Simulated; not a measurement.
A crystal relaxed with r2SCAN in a plane-wave code has space group P6_3mc (No. 186) and a = 3.894 Å, c = 6.226 Å.

```tsv
atom	site	x	y	z
Li	2b	0.6667	0.3333	0.8781
Xx	2b	0.6667	0.3333	0.4969
```

With r2SCAN the gap is 6.69 eV and direct, at Γ. With HSE06 the gap is 7.35 eV and direct, at Γ. Meshes: r2SCAN 12×12×4, HSE06 6×6×4. r2SCAN's ε∞ is 2.4 along all three axes, to this precision.

Question: Which element is Xx?
A. Br
B. I
C. F
D. Cl

Answer: D. Xx is Cl: a 4-atom cell of LiCl (P6_3mc) from a materials database. Around Li lie 4 Cl at 2.37 Å; around Cl lie 4 Li at 2.37 Å.

Spin-unpolarised throughout; all numbers are computed.

The meshes of the hybrids are coarse, so their gaps aren't converged to the digits shown.

Time and hardware: 8 timed runs behind this (inputs of 4 atoms) took 4.9 to 81 s of wall time each (median 17 s), on 2 threads of Arm Neoverse V1. The hosts were shared with other jobs. The program was a development build.
